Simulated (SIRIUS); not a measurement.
# ZrB (Fm-3m) in SIRIUS: further runs, part 2 of 2

SIRIUS 7.12.0.

### Step 3. Band structure, PBE, spin-orbit coupling, no magnetisation

Contents of sirius.json:

```json
{
  "control": {
    "processing_unit": "cpu",
    "std_evp_solver_name": "lapack",
    "gen_evp_solver_name": "lapack",
    "verbosity": 2,
    "print_forces": true,
    "ortho_rf": true,
    "use_second_variation": true,
    "rmt_max": 3.0,
    "num_bands_to_print": 24,
    "save_wf": true
  },
  "parameters": {
    "electronic_structure_method": "full_potential_lapwlo",
    "xc_functionals": ["XC_GGA_X_PBE", "XC_GGA_C_PBE"],
    "core_relativity": "dirac",
    "valence_relativity": "iora",
    "num_fv_states": 41,
    "smearing": "fermi_dirac",
    "smearing_width": 0.0018374661,
    "pw_cutoff": 20,
    "gk_cutoff": 3.71,
    "lmax_apw": 11,
    "lmax_rho": 8,
    "lmax_pot": 8,
    "num_mag_dims": 3,
    "auto_rmt": 0,
    "ngridk": [10, 10, 10],
    "shiftk": [0, 0, 0],
    "num_dft_iter": 80,
    "energy_tol": 1e-07,
    "density_tol": 5e-05,
    "use_symmetry": true,
    "so_correction": true
  },
  "settings": {"tol_ne": 1e-10},
  "iterative_solver": {"type": "exact"},
  "mixer": {"type": "anderson", "beta": 0.4, "max_history": 8},
  "unit_cell": {
    "lattice_vectors": [[0.0, 4.3936132398, 4.3936132398], [4.3936132398, 0.0, 4.3936132398], [4.3936132398, 4.3936132398, 0.0]],
    "atom_types": ["B", "Zr"],
    "atom_files": {"B": "B.json", "Zr": "Zr.json"},
    "atoms": {"B": [[0.5, 0.5, 0.5, 0.0, 0.0, 0.0]], "Zr": [[0.0, 0.0, 0.0, 0.0, 0.0, 0.0]]}
  }
}
```

Contents of B.json:

```json
{
  "name": "boron",
  "symbol": "B",
  "number": 5,
  "mass": 10.811,
  "rmin": 1e-06,
  "rmt": 1.75,
  "nrmt": 800,
  "rinf": 17.81,
  "core": "1s",
  "valence": [
    {"basis": [{"enu": 0.15, "dme": 0, "n": 0, "auto": 0}, {"enu": 0.15, "dme": 1, "n": 0, "auto": 0}]},
    {"l": 0, "n": 1, "basis": [{"enu": 0.1959, "dme": 0, "n": 0, "auto": 0}]},
    {"l": 1, "n": 2, "basis": [{"enu": 0.25, "dme": 0, "n": 0, "auto": 0}]},
    {"l": 2, "n": 3, "basis": [{"enu": 0.25, "dme": 0, "n": 0, "auto": 0}]},
    {"l": 3, "n": 4, "basis": [{"enu": 0.25, "dme": 0, "n": 0, "auto": 0}]}
  ],
  "lo": [
    {
      "l": 0,
      "basis": [{"enu": 0.1959, "dme": 0, "n": 0, "auto": 0}, {"enu": 0.1959, "dme": 1, "n": 0, "auto": 0}]
    },
    {
      "l": 0,
      "basis": [{"enu": 0.1959, "dme": 1, "n": 0, "auto": 0}, {"enu": 0.1959, "dme": 2, "n": 0, "auto": 0}]
    },
    {
      "l": 0,
      "basis": [{"enu": 0.1959, "dme": 0, "n": 0, "auto": 0}, {"enu": 4.1143, "dme": 0, "n": 0, "auto": 0}]
    },
    {"l": 1, "basis": [{"enu": 0.25, "dme": 0, "n": 0, "auto": 0}, {"enu": 0.25, "dme": 1, "n": 0, "auto": 0}]},
    {"l": 1, "basis": [{"enu": 0.25, "dme": 1, "n": 0, "auto": 0}, {"enu": 0.25, "dme": 2, "n": 0, "auto": 0}]},
    {"l": 1, "basis": [{"enu": 0.25, "dme": 0, "n": 0, "auto": 0}, {"enu": 4.7561, "dme": 0, "n": 0, "auto": 0}]},
    {"l": 2, "basis": [{"enu": 0.25, "dme": 0, "n": 0, "auto": 0}, {"enu": 0.25, "dme": 1, "n": 0, "auto": 0}]},
    {"l": 2, "basis": [{"enu": 0.25, "dme": 1, "n": 0, "auto": 0}, {"enu": 0.25, "dme": 2, "n": 0, "auto": 0}]},
    {"l": 2, "basis": [{"enu": 0.25, "dme": 0, "n": 0, "auto": 0}, {"enu": 5.3439, "dme": 0, "n": 0, "auto": 0}]},
    {"l": 3, "basis": [{"enu": 0.25, "dme": 0, "n": 0, "auto": 0}, {"enu": 0.25, "dme": 1, "n": 0, "auto": 0}]}
  ],
  "free_atom": [... radial grid and density of the free atom, the start of the SCF ...]
}
```

Contents of Zr.json:

```json
{
  "name": "zirconium",
  "symbol": "Zr",
  "number": 40,
  "mass": 91.224,
  "rmin": 1e-06,
  "rmt": 2.54,
  "nrmt": 800,
  "rinf": 17.42,
  "core": "1s2s2p3s3p3d",
  "valence": [
    {"basis": [{"enu": 0.15, "dme": 0, "n": 0, "auto": 0}, {"enu": 0.15, "dme": 1, "n": 0, "auto": 0}]},
    {"l": 0, "n": 1, "basis": [{"enu": 0.25, "dme": 0, "n": 0, "auto": 0}]},
    {"l": 1, "n": 2, "basis": [{"enu": 0.25, "dme": 0, "n": 0, "auto": 0}]},
    {"l": 2, "n": 3, "basis": [{"enu": 0.25, "dme": 0, "n": 0, "auto": 0}]},
    {"l": 3, "n": 4, "basis": [{"enu": 0.25, "dme": 0, "n": 0, "auto": 0}]}
  ],
  "lo": [
    {"l": 0, "basis": [{"enu": 0.25, "dme": 0, "n": 0, "auto": 0}, {"enu": 0.25, "dme": 1, "n": 0, "auto": 0}]},
    {
      "l": 0,
      "basis": [{"enu": -1.6112, "dme": 0, "n": 4, "auto": 1}, {"enu": -1.6112, "dme": 1, "n": 4, "auto": 1}]
    },
    {
      "l": 0,
      "basis": [{"enu": -1.6112, "dme": 1, "n": 4, "auto": 1}, {"enu": 0.25, "dme": 0, "n": 0, "auto": 0}]
    },
    {"l": 0, "basis": [{"enu": 0.25, "dme": 0, "n": 0, "auto": 0}, {"enu": 2.73, "dme": 0, "n": 0, "auto": 0}]},
    {"l": 1, "basis": [{"enu": 0.25, "dme": 0, "n": 0, "auto": 0}, {"enu": 0.25, "dme": 1, "n": 0, "auto": 0}]},
    {
      "l": 1,
      "basis": [{"enu": -0.8059, "dme": 0, "n": 4, "auto": 1}, {"enu": -0.8059, "dme": 1, "n": 4, "auto": 1}]
    },
    {
      "l": 1,
      "basis": [{"enu": -0.8059, "dme": 1, "n": 4, "auto": 1}, {"enu": 0.25, "dme": 0, "n": 0, "auto": 0}]
    },
    {"l": 1, "basis": [{"enu": 0.25, "dme": 0, "n": 0, "auto": 0}, {"enu": 3.102, "dme": 0, "n": 0, "auto": 0}]},
    {"l": 2, "basis": [{"enu": 0.25, "dme": 0, "n": 0, "auto": 0}, {"enu": 0.25, "dme": 1, "n": 0, "auto": 0}]},
    {"l": 2, "basis": [{"enu": 0.25, "dme": 1, "n": 0, "auto": 0}, {"enu": 0.25, "dme": 2, "n": 0, "auto": 0}]},
    {"l": 2, "basis": [{"enu": 0.25, "dme": 0, "n": 0, "auto": 0}, {"enu": 2.668, "dme": 0, "n": 0, "auto": 0}]},
    {"l": 3, "basis": [{"enu": 0.25, "dme": 0, "n": 0, "auto": 0}, {"enu": 0.25, "dme": 1, "n": 0, "auto": 0}]},
    {"l": 3, "basis": [{"enu": 0.25, "dme": 0, "n": 0, "auto": 0}, {"enu": 2.947, "dme": 0, "n": 0, "auto": 0}]}
  ],
  "free_atom": [... radial grid and density of the free atom, the start of the SCF ...]
}
```

Contents of sirius_start.json:

```json
{
  "control": {
    "processing_unit": "cpu",
    "std_evp_solver_name": "lapack",
    "gen_evp_solver_name": "lapack",
    "verbosity": 1,
    "print_forces": false,
    "ortho_rf": true,
    "use_second_variation": true,
    "rmt_max": 3.0,
    "num_bands_to_print": 24,
    "save_wf": false
  },
  "parameters": {
    "electronic_structure_method": "full_potential_lapwlo",
    "xc_functionals": ["XC_LDA_X", "XC_LDA_C_PW"],
    "core_relativity": "dirac",
    "valence_relativity": "iora",
    "num_fv_states": 41,
    "smearing": "fermi_dirac",
    "smearing_width": 0.0055123983,
    "pw_cutoff": 20,
    "gk_cutoff": 2.97,
    "lmax_apw": 11,
    "lmax_rho": 8,
    "lmax_pot": 8,
    "num_mag_dims": 3,
    "auto_rmt": 0,
    "ngridk": [4, 4, 4],
    "shiftk": [0, 0, 0],
    "num_dft_iter": 30,
    "energy_tol": 0.01,
    "density_tol": 0.05,
    "use_symmetry": true,
    "so_correction": true
  },
  "settings": {"tol_ne": 1e-10},
  "iterative_solver": {"type": "exact"},
  "mixer": {"type": "anderson", "beta": 0.4, "max_history": 8},
  "unit_cell": {
    "lattice_vectors": [[0.0, 4.3936132398, 4.3936132398], [4.3936132398, 0.0, 4.3936132398], [4.3936132398, 4.3936132398, 0.0]],
    "atom_types": ["B", "Zr"],
    "atom_files": {"B": "B.json", "Zr": "Zr.json"},
    "atoms": {"B": [[0.5, 0.5, 0.5, 0.0, 0.0, 0.0]], "Zr": [[0.0, 0.0, 0.0, 0.0, 0.0, 0.0]]}
  }
}
```

Contents of sirius_bands.json:

```json
{
  "control": {
    "processing_unit": "cpu",
    "std_evp_solver_name": "lapack",
    "gen_evp_solver_name": "lapack",
    "verbosity": 2,
    "print_forces": true,
    "ortho_rf": true,
    "use_second_variation": true,
    "rmt_max": 3.0,
    "num_bands_to_print": 24,
    "save_wf": true
  },
  "parameters": {
    "electronic_structure_method": "full_potential_lapwlo",
    "xc_functionals": ["XC_GGA_X_PBE", "XC_GGA_C_PBE"],
    "core_relativity": "dirac",
    "valence_relativity": "iora",
    "num_fv_states": 41,
    "smearing": "fermi_dirac",
    "smearing_width": 0.0018374661,
    "pw_cutoff": 20,
    "gk_cutoff": 3.71,
    "lmax_apw": 11,
    "lmax_rho": 8,
    "lmax_pot": 8,
    "num_mag_dims": 3,
    "auto_rmt": 0,
    "ngridk": [10, 10, 10],
    "shiftk": [0, 0, 0],
    "num_dft_iter": 80,
    "energy_tol": 1e-07,
    "density_tol": 5e-05,
    "use_symmetry": true,
    "so_correction": true
  },
  "settings": {"tol_ne": 1e-10},
  "iterative_solver": {"type": "exact"},
  "mixer": {"type": "anderson", "beta": 0.4, "max_history": 8},
  "unit_cell": {
    "lattice_vectors": [[0.0, 4.3936132398, 4.3936132398], [4.3936132398, 0.0, 4.3936132398], [4.3936132398, 4.3936132398, 0.0]],
    "atom_types": ["B", "Zr"],
    "atom_files": {"B": "B.json", "Zr": "Zr.json"},
    "atoms": {"B": [[0.5, 0.5, 0.5, 0.0, 0.0, 0.0]], "Zr": [[0.0, 0.0, 0.0, 0.0, 0.0, 0.0]]}
  },
  "kpoints_rel": {
    "G": [0.0, 0.0, 0.0],
    "K": [0.375, 0.375, 0.75],
    "L": [0.5, 0.5, 0.5],
    "U": [0.625, 0.25, 0.625],
    "W": [0.5, 0.25, 0.75],
    "X": [0.5, 0.0, 0.5]
  },
  "kpoints_path": ["G", "X", "W", "K", "G", "L", "U", "W", "L", "K"]
}
```

Potentials or basis: all-electron FP-LAPW, apw+lo standard.

The run is started by

```console
OMP_NUM_THREADS=1 sirius.scf --input=sirius_start.json --output=start.json
OMP_NUM_THREADS=1 sirius.scf --input=sirius.json --output=output.json --task=1
OMP_NUM_THREADS=1 sirius.scf --input=sirius_bands.json --output=bands_out.json --task=2
```

It converged, with:

```yaml
Band_gap_along_the_path: none (metal or under the smearing width)
All_electrons_inside_the_program's_atomic_spheres: Zr 38.18; B 3.92 (radii B 1.75, Zr 2.54 bohr)
```

Levels at the corners of the path, in eV from the Fermi level:
| point | band 13 | band 14 | band 15 | band 16 | band 17 | band 18 | band 19 | band 20 |
| --- | --- | --- | --- | --- | --- | --- | --- | --- |
| Γ | 1.95 | 1.95 | 1.95 | 1.95 | 3.71 | 3.71 | 3.71 | 3.71 |
| X | -0.30 | -0.30 | 2.47 | 2.47 | 2.64 | 2.64 | 5.48 | 5.48 |
| W | -0.96 | -0.96 | -0.88 | -0.88 | 5.19 | 5.19 | 5.22 | 5.22 |
| K | -0.71 | -0.71 | 0.29 | 0.29 | 3.22 | 3.22 | 6.06 | 6.06 |
| Γ | 1.95 | 1.95 | 1.95 | 1.95 | 3.71 | 3.71 | 3.71 | 3.71 |
| L | -1.42 | -1.42 | -1.40 | -1.40 | 5.78 | 5.78 | 5.78 | 5.78 |
| U | -0.71 | -0.71 | 0.29 | 0.29 | 3.22 | 3.22 | 6.06 | 6.06 |
| W | -0.96 | -0.96 | -0.88 | -0.88 | 5.19 | 5.19 | 5.22 | 5.22 |
| L | -1.42 | -1.42 | -1.40 | -1.40 | 5.78 | 5.78 | 5.78 | 5.78 |
| K | -0.71 | -0.71 | 0.29 | 0.29 | 3.22 | 3.22 | 6.06 | 6.06 |

Caveat: spin-orbit coupling enters by second variation, whose total energy isn't converged in the number of states and isn't listed, and the forces lack its term.
